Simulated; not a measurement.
## BW under changes of volume

One of the cells (10.376 Å³/atom); the others are scaled copies at fixed shape and fractional positions:

```xyz
4
Lattice="1.5809 -4.2411 0.0000 1.5809 4.2411 0.0000 0.0000 0.0000 3.0951" Properties=species:S:1:pos:R:3 pbc="T T T"
W     1.5809    3.0145    0.7738
W     1.5809   -3.0145    2.3213
B     1.5809    0.5176    0.7738
B     1.5809   -0.5176    2.3213
```

The cell comes from a database or a generator and needn't be the stable form of this composition.

```yaml
Program: an electronic-structure code
Functional: LDA
Potentials_or_basis: built-in PAW
Cutoff: "420 eV (not typed: the program's choice for these potentials)"
k_mesh: 9 × 9 × 9
Occupations: fermi-dirac, width 0.05 eV
Spin: no spin polarisation
```

```csv
volume (Å³/atom),energy over the lowest point (meV/atom),pressure (GPa),largest force (eV/Å)
9.754,12.90,13.6,0.169
9.961,1.11,4.9,0.101
10.169,0.00,-2.9,0.037
10.376,8.48,-10.0,0.029
10.584,?,?,?
10.791,50.48,-22.0,0.132
10.999,82.35,-27.1,0.182
```

What does the run at 10.584 Å³/atom give?

Energy over the lowest point 25.60 meV/atom; pressure -16.3 GPa; largest force 0.080 eV/Å.

Worked out: A Birch-Murnaghan fit of order 3 (a polynomial in V^(-2/3)) to the other rows has its minimum at 10.09 Å³/atom with B0 = V·E''(V) = 376 GPa and B' = 4.3 at fixed shape and positions, which overstates the stiffness. It gives 25.66 meV/atom at 10.584 Å³/atom, against the run's 25.60, and -dE/dV = -16.3 GPa, against -16.3.

Energies are extrapolated to zero smearing.

Caveats: the PAW data sets come from PBE, with cores solved anew for the run's functional, which leaves a small shift of forces and pressure.

Timing: 7 timed runs behind this (LDA single point; inputs of 4 atoms) took 2.3 to 3.5 s of wall time each (median 2.5 s), on 2 threads of AMD EPYC 7R13 (Zen 3). Launch command: `dft run input.yaml --threads 2 --pin off --max-ram 5632MiB --backend cpu --events-out ev --progress --plain --runs-dir out`. The hosts were shared, and the program was a development build.
